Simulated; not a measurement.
# PtTe (TePt-type): one cell under locks on the spin (series 2), part 2 of 3

What does it cost to force the spins of PtTe (TePt-type) into other sizes and orders? Cell and atoms stay fixed.

DFT PBE+U (U_eff = 7 eV on Pt d), plane waves, PAW, no spin–orbit coupling unless a run says so. The steps go on from the part before.

## (3) Site moments held (series factor 0.95; the input gives the size)

The COD entry's cell or inner coordinates are ideal or old and differ from later refinements, so a difference from it is no clean test against experiment.

Edit input.yaml of step 2 so:

```diff
@@ -8,8 +8,8 @@
     - { symbol: Te, position: [0.402, 0.402, 0.799] }
-    - { symbol: Pt, position: [0.8703333333, 0.8703333333, 0.5648333334], spin: 2.0 }
-    - { symbol: Pt, position: [0.1296666667, 0.1296666667, 0.9351666666], spin: 2.0 }
+    - { symbol: Pt, position: [0.8703333333, 0.8703333333, 0.5648333334], spin: 1.9 }
+    - { symbol: Pt, position: [0.1296666667, 0.1296666667, 0.9351666666], spin: 1.9 }
     - { symbol: Te, position: [0.598, 0.598, 0.201] }
     - { symbol: Te, position: [0.402, 0.402, 0.299] }
-    - { symbol: Pt, position: [0.8703333333, 0.8703333333, 0.0648333334], spin: 2.0 }
-    - { symbol: Pt, position: [0.1296666667, 0.1296666667, 0.4351666666], spin: 2.0 }
+    - { symbol: Pt, position: [0.8703333333, 0.8703333333, 0.0648333334], spin: 1.9 }
+    - { symbol: Pt, position: [0.1296666667, 0.1296666667, 0.4351666666], spin: 1.9 }
 basis:
@@ -102,3 +102,2 @@
   spin_polarized: true
-  initial_magnetization: 8.0
-  spin_locking: { lock_magnetization: hard }
+  spin_locking: { lock_spins: true }
```

The typed matrices put 0.97 on the chosen orbitals and 0.02 on the others, and are held for 8 cycles. The lock stays on to the end, so the result is a constrained state.

Run with:

```console
dft run input.yaml --threads 4 --pin off --max-ram 6144MiB --backend cpu --events-out ev --progress --plain --runs-dir out
```

The log of the run:

```text
Warning: output.stress: scf.convergence.dr2_threshold = 1e-7 eV (the SCF's general default) is looser than the 8e-10 eV advised for a printed stress (1e-10 eV for each atom of the cell: 8). What an SCF threshold leaves in a stress goes as its square root, and in the free energy as the threshold itself, and one threshold admits the most on a small cell: of the crystals measured, under no hybrid functional and no lock of the moments, on runs that ended without the residual-converged pass, on stresses that held no estimate of that error, the worst erred by over 100 MPa in a component at 1e-7 eV an atom and by under 5 at 1e-10. Set scf.convergence.dr2_threshold to 8e-10 eV or tighter. The threshold is an SCF's pass mark: one that does not reach it within its budget of iterations ends unconverged, or closes short of it on a stop that the run arms, and scf.convergence.dr2_threshold's page says what that costs each kind of run
Warning: output.stress: the lock of the moments that magnetization.spin_locking holds to the close lets an SCF meet its threshold on dr2 anywhere within the lock's freeze window, and the stress can move with the moments there: no threshold on dr2 bounds that. The window is the square root of the freeze energy over magnetization.spin_locking.lambda. Set magnetization.spin_locking.freeze_energy_tol to 1e-7 of magnetization.spin_locking.lambda or tighter (1e-7 eV at magnetization.spin_locking.lambda's default), and hold the SCF's own gates tight with it: the threshold on dr2 and, on a non-collinear run, whose gate on the magnetisation can be let go, scf.convergence.magnetization_residual_energy_tol, under 2e-7 eV over the cell's volume in cubic angstroms (a run under these bars is not thereby shown to hold its stress)
Warning: RAYON_NUM_THREADS=4 ignored (pool sized by the plan → 4); use --threads N
basis.fft_grid_basis auto: the FFT boxes are laid along the combinations [[1, 0, -1], [0, 1, -1], [1, 1, -1]] of the cell's own vectors, 3.963, 3.963 and 13.517 Å long. The dense box has 27×27×96 points. Along the cell's own vectors, as sized, it would have 96×96×96, 12.64 times as many. Of the 24 symmetry operations that the crystal satisfies within crystal.symmetry.tolerance (time reversal apart; of a slab, those that keep its plane) the dense box along the cell's own vectors carries 24, and the one as laid loses 20 of those. basis.fft_grid_basis: typed keeps the cell's own vectors: state it where this run's energies or levels are differenced outside the engine with another run's, or held beside a run that keeps those vectors.
Te: projections on atomic orbitals take those of the free atom [Kr] 4d10 5s2 5p4, of charge +0.00 (hamiltonian.pseudopotentials.projection_atoms); the dataset's partial waves leave at most 7.8e-6 of an orbital's norm unspanned inside its sphere
Pt: projections on atomic orbitals take those of the free atom [Kr 4d10 4f14] 5s2 5p6 5d9 6s1, of charge +0.00 (hamiltonian.pseudopotentials.projection_atoms); the dataset's partial waves leave at most 9.1e-5 of an orbital's norm unspanned inside its sphere
Engine: dft, aarch64-unknown-linux-gnu
Pseudopotentials: kind: paw
Pseudopotential: Te, paw, valence charge 16, recommended cutoff 420 eV (normal), Te.paw
Pseudopotential: Pt, paw, valence charge 18, recommended cutoff 420 eV (normal), Pt.paw
Functional definition: PBE
  parameter kappa = 0.804
  parameter beta = 0.06672455060314922
  exchange = pbe_x(kappa = kappa, mu = beta*pi^2/3)
  correlation = pbe_c(beta = beta)
Crystal: 8 atoms, lattice volume = 181.209 Å³
Basis set: ecut = 420 eV, 3585 PW (Γ), FFT grids on a1−a3, a2−a3, a1+a2−a3, exchange–correlation on 54×54×192 points (8 copies of the dense FFT grid, shifted against one another)
Bands: 87, of which v1, the nominal top of the filled ones, is band 68 counted from 1 (67 counted from 0)
Symmetry: 24 space group operations
Space group: R-3m (ITA 166), of the structure as read, at distance tolerance 5.7e-5 Å
Magnetic group: BNS 166.97 (UNI 1327), of the structure as read, at distance tolerance 5.7e-5 Å
k-points: 32 of 216
Non-local potential: Te, projectors of the file, l = 0: 2, l = 1: 2, l = 2: 2, l = 3: 2
Non-local potential: Pt, projectors of the file, l = 0: 3, l = 1: 2, l = 2: 2, l = 3: 1
PAW form: soft (Blöchl's): semilocal exchange-correlation on the pseudo side does not see the compensation charge
PAW one-centre angular grid: Te, 590 points (default); XC on 64 Gauss nodes
PAW one-centre angular grid: Pt, 590 points (default); XC on 64 Gauss nodes
Initial density: superposition of atomic densities (chi_scale 0.1, normalization cell)
Starting moments: Σ|m| = 7.6 μB on 4 of 8 sites
Initial wavefunctions: pseudopotential atomic-orbital guess
Functional: x = pbe(κ = 0.804, μ = 0.2195149727645171), c = pbe(β = 0.06672455060314922)
SCF iter   1: F=-77984.736895 eV  HF=-77990.546553 eV  |F-HF|=5.81e0  |Δ(HF+E_count)|=         —  Δρ=5.43e-2 (↑4.99e-2 ↓5.43e-2)  dr2=8.43e0  dr2_m=2.40e0  M=4.856 μB ∫|m|=5.645 μB  β_m=0.30  ethr=3.10e-3  ⟨swp⟩=6.4  Hψ=21492  notcnv=0  defer=76
preconditioner: auto → Kerker (q_TF=auto, 2.601 Å⁻¹)  [metal: Δε(μ)=0.027 eV  Ē_g=11.409 eV  σ=0.050 eV  W_gap=0.30  n_scr=58 (ndim 8)  ℏωp=22.1 eV  f_vac=0.010  D(μ)=5.33/eV (n_scr^D=44)]
spin=Collinear: Kerker preconditioning applied to the charge; magnetization (m = ρ↑ − ρ↓) channel mixes plain (no charge-response kernel on spin).
SCF iter   2: F=-77987.639391 eV  HF=-77989.826637 eV  |F-HF|=2.19e0  |Δ(HF+E_count)|=   7.20e-1  Δρ=3.92e-2 (↑3.14e-2 ↓3.92e-2)  dr2=3.50e0  dr2_m=1.13e0  M=4.849 μB ∫|m|=5.795 μB  β_m=0.59  ethr=3.10e-3  ⟨swp⟩=2.0  Hψ=6927  notcnv=0  defer=705
SCF iter   3: F=-77990.315584 eV  HF=-77990.305277 eV  |F-HF|=1.03e-2  |Δ(HF+E_count)|=   4.79e-1  Δρ=6.15e-3 (↑2.66e-3 ↓6.15e-3)  dr2=4.98e-2  dr2_m=1.17e-2  M=4.617 μB ∫|m|=6.129 μB  β_m=0.79  ethr=2.57e-3  ⟨swp⟩=2.5  Hψ=7199  notcnv=0  defer=735
SCF iter   4: F=-77990.412789 eV  HF=-77990.414984 eV  |F-HF|=2.20e-3  |Δ(HF+E_count)|=   1.10e-1  Δρ=1.72e-3 (↑6.15e-4 ↓1.72e-3)  dr2=6.05e-3  dr2_m=1.69e-3  M=4.628 μB ∫|m|=6.280 μB  β_m=0.78  ethr=3.66e-5  ⟨swp⟩=2.4  Hψ=11115  notcnv=0  defer=757
SCF iter   5: F=-77990.321985 eV  HF=-77990.322820 eV  |F-HF|=8.35e-4  |Δ(HF+E_count)|=   9.22e-2  Δρ=3.95e-4 (↑3.38e-4 ↓3.95e-4)  dr2=1.52e-3  dr2_m=5.22e-5  M=4.564 μB ∫|m|=6.227 μB  β_m=0.80  ethr=4.45e-6  ⟨swp⟩=1.5  Hψ=5770  notcnv=0  defer=757
SCF iter   6: F=-77990.332539 eV  HF=-77990.332621 eV  |F-HF|=8.21e-5  |Δ(HF+E_count)|=   9.80e-3  Δρ=1.34e-4 (↑1.34e-4 ↓1.34e-4)  dr2=2.42e-4  dr2_m=6.10e-7  M=4.574 μB ∫|m|=6.239 μB  β_m=0.90  ethr=1.12e-6  ⟨swp⟩=2.0  Hψ=5250  notcnv=0  defer=757
SCF iter   7: F=-77990.329411 eV  HF=-77990.329431 eV  |F-HF|=2.04e-5  |Δ(HF+E_count)|=   3.19e-3  Δρ=4.34e-5 (↑3.47e-5 ↓4.34e-5)  dr2=3.16e-5  dr2_m=3.78e-7  M=4.576 μB ∫|m|=6.240 μB  β_m=0.89  ethr=1.78e-7  ⟨swp⟩=2.0  Hψ=5651  notcnv=0  defer=757
SCF iter   8: F=-77990.329746 eV  HF=-77990.329747 eV  |F-HF|=7.93e-7  |Δ(HF+E_count)|=   3.16e-4  Δρ=1.49e-5 (↑1.49e-5 ↓1.34e-5)  dr2=2.92e-6  dr2_m=4.71e-8  M=4.578 μB ∫|m|=6.240 μB  β_m=0.95  ethr=2.33e-8  ⟨swp⟩=2.3  Hψ=7258  notcnv=0  defer=757
SCF iter   9: F=-77990.329640 eV  HF=-77990.329640 eV  |F-HF|=8.25e-8  |Δ(HF+E_count)|=   1.07e-4  Δρ=3.91e-6 (↑3.80e-6 ↓3.91e-6)  dr2=2.39e-7  dr2_m=2.09e-9  M=4.579 μB ∫|m|=6.240 μB  β_m=0.95  ethr=2.15e-9  ⟨swp⟩=2.0  Hψ=6843  notcnv=0  defer=757
Mixer restart at iter 9: flushing history
[... 16 lines left out ...]
Constraint outer step 1 at iter 25: max|Δm| = 1.05e0 μB  λ_eff = 1.000 eV/μB²  [c0 t0: gradient δμ = -2.100e0 eV/μB]
[... 10 lines left out ...]
Constraint outer step 2 at iter 34: max|Δm| = 5.86e-1 μB  λ_eff = 1.000 eV/μB²  [c0 t0: secant δμ = -2.653e0 eV/μB]
[... 6 lines left out ...]
SCF iter  40: F=-77986.061976 eV  HF=-77986.061910 eV  |F-HF|=6.58e-5  |Δ(HF+E_count)|=   2.42e-1  Δρ=4.97e-4 (↑1.81e-4 ↓4.97e-4)  dr2=1.16e-3  dr2_m=9.15e-5  M=6.471 μB ∫|m|=9.668 μB  β_m=0.93  ethr=1.30e-5  ⟨swp⟩=1.9  Hψ=5930  notcnv=0  defer=701
SCF iter  41: F=-77986.065191 eV  HF=-77986.065153 eV  |F-HF|=3.84e-5  |Δ(HF+E_count)|=   3.24e-3  Δρ=3.60e-4 (↑1.99e-4 ↓3.60e-4)  dr2=4.36e-4  dr2_m=7.75e-5  M=6.422 μB ∫|m|=9.632 μB  β_m=0.96  ethr=8.54e-7  ⟨swp⟩=2.0  Hψ=7606  notcnv=0  defer=701
SCF iter  42: F=-77986.176297 eV  HF=-77986.176274 eV  |F-HF|=2.30e-5  |Δ(HF+E_count)|=   1.11e-1  Δρ=1.66e-4 (↑4.45e-5 ↓1.66e-4)  dr2=6.85e-5  dr2_m=1.03e-5  M=6.399 μB ∫|m|=9.630 μB  β_m=0.98  ethr=3.21e-7  ⟨swp⟩=2.5  Hψ=8125  notcnv=0  defer=701
SCF iter  43: F=-77986.178731 eV  HF=-77986.178717 eV  |F-HF|=1.40e-5  |Δ(HF+E_count)|=   2.44e-3  Δρ=9.04e-5 (↑1.36e-5 ↓9.04e-5)  dr2=9.05e-6  dr2_m=3.20e-6  M=6.399 μB ∫|m|=9.634 μB  β_m=0.99  ethr=5.04e-8  ⟨swp⟩=2.1  Hψ=8298  notcnv=0  defer=701
SCF iter  44: F=-77986.176121 eV  HF=-77986.176124 eV  |F-HF|=3.18e-6  |Δ(HF+E_count)|=   2.59e-3  Δρ=4.68e-5 (↑1.70e-5 ↓4.68e-5)  dr2=1.08e-5  dr2_m=1.14e-6  M=6.397 μB ∫|m|=9.636 μB  β_m=1.00  ethr=6.65e-9  ⟨swp⟩=2.5  Hψ=9710  notcnv=0  defer=701
SCF iter  45: F=-77986.186239 eV  HF=-77986.186240 eV  |F-HF|=1.36e-6  |Δ(HF+E_count)|=   1.01e-2  Δρ=1.89e-5 (↑9.59e-6 ↓1.89e-5)  dr2=2.69e-6  dr2_m=1.74e-7  M=6.394 μB ∫|m|=9.636 μB  β_m=1.00  ethr=6.65e-9  ⟨swp⟩=2.3  Hψ=8991  notcnv=0  defer=701
SCF iter  46: F=-77986.189589 eV  HF=-77986.189589 eV  |F-HF|=4.39e-8  |Δ(HF+E_count)|=   3.35e-3  Δρ=5.36e-6 (↑3.93e-6 ↓5.36e-6)  dr2=1.47e-7  dr2_m=1.51e-8  M=6.392 μB ∫|m|=9.636 μB  β_m=1.00  ethr=1.98e-9  ⟨swp⟩=2.6  Hψ=9453  notcnv=0  defer=701
SCF iter  47: F=-77986.190813 eV  HF=-77986.190813 eV  |F-HF|=1.07e-8  |Δ(HF+E_count)|=   1.22e-3  Δρ=2.22e-6 (↑1.63e-6 ↓2.22e-6)  dr2=4.15e-8  dr2_m=1.15e-9  M=6.392 μB ∫|m|=9.636 μB  β_m=1.00  ethr=7.35e-11  ⟨swp⟩=12.2  Hψ=25656  notcnv=0
SCF iter  48: F=-77986.190447 eV  HF=-77986.190447 eV  |F-HF|=2.87e-9  |Δ(HF+E_count)|=   3.66e-4  Δρ=7.35e-7 (↑6.86e-7 ↓7.35e-7)  dr2=6.50e-9  dr2_m=3.53e-11  M=6.392 μB ∫|m|=9.636 μB  β_m=1.00  ethr=3.06e-11  ⟨swp⟩=1.8  Hψ=13988  notcnv=0
SCF iter  49: F=-77986.190500 eV  HF=-77986.190500 eV  |F-HF|=2.04e-10  |Δ(HF+E_count)|=   5.31e-5  Δρ=2.59e-7 (↑2.04e-7 ↓2.59e-7)  dr2=4.34e-10  dr2_m=2.65e-11  M=6.392 μB ∫|m|=9.636 μB  ethr=4.78e-12  ⟨swp⟩=1.1  Hψ=12674  notcnv=0
SCF 1 converged in 49 iterations: F = -77986.190500 eV  dr2 = 4.34e-10
this state was not tested for a lower state beside it, because a magnetisation constraint still acts at the end of the SCF (magnetization_constraint; see scf.lower_state_search)
SCF converged after 49 iterations
Magnetization: 6.3920 μB (71.1960 up, 64.8040 down)
Absolute magnetization: 9.6404 μB (∫|ρ↑−ρ↓|, with the PAW one-centre terms)
Spin contamination: 1.4550 ħ² per cell (⟨S²⟩ above its minimum at these occupations)
Per-site moments (μB) at R_I (Å): [(-0.10727583283115867, 1.0694302466709014), (-0.1072758328311589, 1.0694302466709023), (1.8989369127587197, 1.0694302466709023), (1.8989369127587201, 1.0694302466709016), (-0.10727583283115882, 1.0694302466709023), (-0.10727583283115855, 1.0694302466709016), (1.8989369127587183, 1.0694302466709014), (1.8989369127587197, 1.0694302466709023)]
--- Magnetisation constraints (ε_frz = 1.0e-4 eV) ---
  site  kind      target   achieved (μB)  |Δ|max (μB)  g (eV/μB)  λ_eff  esc  ok   flags
  2     per_site  +1.9000  +1.8989        1.06e-3      -4.76e0    1.000  0    yes
  3     per_site  +1.9000  +1.8989        1.06e-3      -4.76e0    1.000  0    yes
  6     per_site  +1.9000  +1.8989        1.06e-3      -4.76e0    1.000  0    yes
  7     per_site  +1.9000  +1.8989        1.06e-3      -4.76e0    1.000  0    yes
Free energy (F): -77986.190500 eV
Harris-Foulkes:  -77986.190500 eV  (|F-HF|=2.04e-10)
Internal energy: -77986.185767 eV  (E = F + TS)
E sigma→0 (E₀):  -77986.188133 eV
Entropy (-TS):   -0.004734 eV (-0.592 meV/atom)
Fermi energy:    14.986193 eV
--- Per-component energies (eV) ---
  E_band       = -1999.334985
  E_kinetic    = 3297.574907
  E_local      = -13937.472750  (includes V_loc(G=0)·N_el)
  E_nonlocal   = -431.791848
  E_hartree    = 6766.488950
  E_xc         = -1551.031171
  E_vxc        = -1636.680354  (∫ρ·V_xc dr)
  E_hubbard    = 9.138578  (on-site DFT+U / exact-exchange correction)
  E_vhub       = -101.083954  (the Hubbard potential's part of the band-sum identity)
  E_paw        = -56473.268821  (= ΣΔE_a)
  E_vpaw       = -2686.739853  (= ΣTr[D̂ρ^β])
  E_aug_tail   = -0.000060  (compensation charges beyond the density's cutoff)
  E_constr_dc  = -36.118704  (∫m·b dr)
  E_ewald      = -15665.823584
  E_smearing   = -0.004734  (= −TS)
  E_closure    = 0.000033  (closes the sum)
  E_penalty    = 0.020183  (constraint; not in F)
  Σ components = -77986.190500   (vs F -77986.190500, Δ=0.00e0)
--- Specified on-site occupations, and those of the state reported ---
  electrons in the specified blocks: 31.2000 specified, 34.1032 found
  site 7 (l=d) ↓: largest change of an orbital's occupation 0.3427; electrons 2.9500 specified, 3.5644 found; spectral distance 0.4863
  site 6 (l=d) ↓: largest change of an orbital's occupation 0.3427; electrons 2.9500 specified, 3.5644 found; spectral distance 0.4863
  site 3 (l=d) ↓: largest change of an orbital's occupation 0.3427; electrons 2.9500 specified, 3.5644 found; spectral distance 0.4863
  site 2 (l=d) ↓: largest change of an orbital's occupation 0.3427; electrons 2.9500 specified, 3.5644 found; spectral distance 0.4863
  site 6 (l=d) ↑: largest change of an orbital's occupation 0.0258; electrons 4.8500 specified, 4.9614 found; spectral distance 0.0506
  site 7 (l=d) ↑: largest change of an orbital's occupation 0.0258; electrons 4.8500 specified, 4.9614 found; spectral distance 0.0506
  site 2 (l=d) ↑: largest change of an orbital's occupation 0.0258; electrons 4.8500 specified, 4.9614 found; spectral distance 0.0506
  site 3 (l=d) ↑: largest change of an orbital's occupation 0.0258; electrons 4.8500 specified, 4.9614 found; spectral distance 0.0506
--- Forces (eV/Å), atoms counted from 1 ---
  atom   1  Te     0.00000000     0.00000000     2.49392687
  atom   2  Te     0.00000000    -0.00000000    -2.49392687
  atom   3  Pt     0.00000000     0.00000000     0.89561797
  atom   4  Pt     0.00000000    -0.00000000    -0.89561797
  atom   5  Te    -0.00000000     0.00000000     2.49392687
  atom   6  Te     0.00000000    -0.00000000    -2.49392687
  atom   7  Pt     0.00000000     0.00000000     0.89561797
  atom   8  Pt     0.00000000    -0.00000000    -0.89561797
  max |Σ_I F_I| component: 4.44e-16 eV/Å
--- Stress (GPa, compression-positive) ---
       29.013090      -0.000000       0.000000
        0.000000      29.013090      -0.000000
        0.000000      -0.000000      20.457719
  P = ⅓ Tr σ = 26.1613 GPa (261.613 kbar)
--- Band table (eV; the first three rows and the last of 64) ---
  k-point 0 ↑: bands = ["-90.1522", "-90.1521", "-90.1317", "-90.1317", "-44.5889", "-44.5889", "-44.5889", "-44.5889", "-44.4683", "-44.4683", "-44.4683", "-44.4683", "-44.3225", "-44.3224", "-44.2274", "-44.2273", "-22.0761", "-22.0761", "-22.0751", "-22.0751", "-22.0669", "-22.0669", "-22.0661", "-22.0661", "-22.0549", "-22.0541", "-22.0517", "-22.0510", "-22.0447", "-22.0447", "-22.0433", "-22.0433", "-22.0424", "-22.0424", "-22.0410", "-22.0410", "0.7870", "0.7870", "0.7879", "0.7879", "0.9665", "1.3121", "1.3268", "1.4867", "1.8851", "1.8851", "1.8875", "1.8875", "2.8846", "3.3771", "3.3771", "3.3780", "3.3780", "3.5229", "3.7314", "3.7487", "3.7487", "3.7503", "3.7503", "3.8154", "7.6650", "9.2442", "11.4280", "14.6880", "14.6951", "14.6951", "14.7337", "15.1588", "15.1588", "15.2410", "15.2410", "15.8904", "15.8904", "17.1358", "18.4152", "19.0490", "19.1256", "19.4977", "19.4977", "19.7264", "20.0480", "20.0480", "21.4706", "21.6901", "21.6901", "22.2136", "22.2136"]
[... 3 lines left out ...]
Occupation matrices written to <dir>
--- Löwdin populations: 8 sites ---
  site symbol       q [e]    m [muB]
     0     Te     16.1428    -0.0049
     1     Te     16.1428    -0.0049
     2     Pt     17.5435     1.5691
     3     Pt     17.5435     1.5691
     4     Te     16.1428    -0.0049
     5     Te     16.1428    -0.0049
     6     Pt     17.5435     1.5691
     7     Pt     17.5435     1.5691
  spilling = 0.009226 (of n_electrons = 136.000000)
--- Occupation matrices: 4 shells (run DFT+U table (all-electron-ortho-atomic); ε = 4.02e-4) ---
  Pt2 d_5D: site group C3v (3m)
  Pt2 d_5D up     Tr n = 4.9614  λ = 0.987 0.987 0.995 0.996 0.996  [2× xz 0.28 E(1.00) | z2 1.00 A1(1.00) | 2× x2-y2 0.28 E(1.00)]
  Pt2 d_5D dn     Tr n = 3.5644  λ = 0.363 0.363 0.942 0.948 0.948  [2× xz 0.28 E(1.00) | z2 1.00 A1(1.00) | 2× x2-y2 0.28 E(1.00)]
  specified occupation → Pt2 d_5D up: matrix, ‖Δ‖_F = 0.0506, Tr Δ = -0.1114, displaced = 0.0557, d_λ = 0.0506; orbital distance = 0.0000
  specified occupation → Pt2 d_5D dn: matrix, ‖Δ‖_F = 0.4863, Tr Δ = -0.6144, displaced = 0.3781, d_λ = 0.4863; orbital distance = 0.0026
  Pt3 d_5D: site group C3v (3m)
  Pt3 d_5D up     Tr n = 4.9614  λ = 0.987 0.987 0.995 0.996 0.996  [2× xz 0.28 E(1.00) | z2 1.00 A1(1.00) | 2× x2-y2 0.28 E(1.00)]
  Pt3 d_5D dn     Tr n = 3.5644  λ = 0.363 0.363 0.942 0.948 0.948  [2× xz 0.28 E(1.00) | z2 1.00 A1(1.00) | 2× x2-y2 0.28 E(1.00)]
  specified occupation → Pt3 d_5D up: matrix, ‖Δ‖_F = 0.0506, Tr Δ = -0.1114, displaced = 0.0557, d_λ = 0.0506; orbital distance = 0.0000
  specified occupation → Pt3 d_5D dn: matrix, ‖Δ‖_F = 0.4863, Tr Δ = -0.6144, displaced = 0.3781, d_λ = 0.4863; orbital distance = 0.0026
  Pt6 d_5D: site group C3v (3m)
  Pt6 d_5D up     Tr n = 4.9614  λ = 0.987 0.987 0.995 0.996 0.996  [2× xz 0.28 E(1.00) | z2 1.00 A1(1.00) | 2× x2-y2 0.28 E(1.00)]
  Pt6 d_5D dn     Tr n = 3.5644  λ = 0.363 0.363 0.942 0.948 0.948  [2× xz 0.28 E(1.00) | z2 1.00 A1(1.00) | 2× x2-y2 0.28 E(1.00)]
  specified occupation → Pt6 d_5D up: matrix, ‖Δ‖_F = 0.0506, Tr Δ = -0.1114, displaced = 0.0557, d_λ = 0.0506; orbital distance = 0.0000
  specified occupation → Pt6 d_5D dn: matrix, ‖Δ‖_F = 0.4863, Tr Δ = -0.6144, displaced = 0.3781, d_λ = 0.4863; orbital distance = 0.0026
  Pt7 d_5D: site group C3v (3m)
  Pt7 d_5D up     Tr n = 4.9614  λ = 0.987 0.987 0.995 0.996 0.996  [2× xz 0.28 E(1.00) | z2 1.00 A1(1.00) | 2× x2-y2 0.28 E(1.00)]
  Pt7 d_5D dn     Tr n = 3.5644  λ = 0.363 0.363 0.942 0.948 0.948  [2× xz 0.28 E(1.00) | z2 1.00 A1(1.00) | 2× x2-y2 0.28 E(1.00)]
  specified occupation → Pt7 d_5D up: matrix, ‖Δ‖_F = 0.0506, Tr Δ = -0.1114, displaced = 0.0557, d_λ = 0.0506; orbital distance = 0.0000
  specified occupation → Pt7 d_5D dn: matrix, ‖Δ‖_F = 0.4863, Tr Δ = -0.6144, displaced = 0.3781, d_λ = 0.4863; orbital distance = 0.0026
  Tr n, λ and their labels are of the run-group-symmetrised matrices; stabiliser: 24 of 48 elements of G0×{1,Θ} (closed), max defect 4.8e-15 at τ = 8.5e-5
```

Run time: 78 s. Hardware: 4 threads of Arm Neoverse V2, shared host; peak memory 1.2 GiB.

Result: no gap, pressure 26.2 GPa, moments in spheres Te -0.11; Pt 1.90 μB, largest force component 2.49 eV/Å, 24 symmetry operations imposed.

How the shells are filled (orbitals counted by the eigenvalues of the occupation matrices):

```tsv
shell	channel	electrons	over 0.8	0.2 to 0.8	under 0.2
Pt 5d (atom 3)	up	4.96	5	0	0
Pt 5d (atom 3)	down	3.56	3	2	0
```

[end of part 2 of 3]
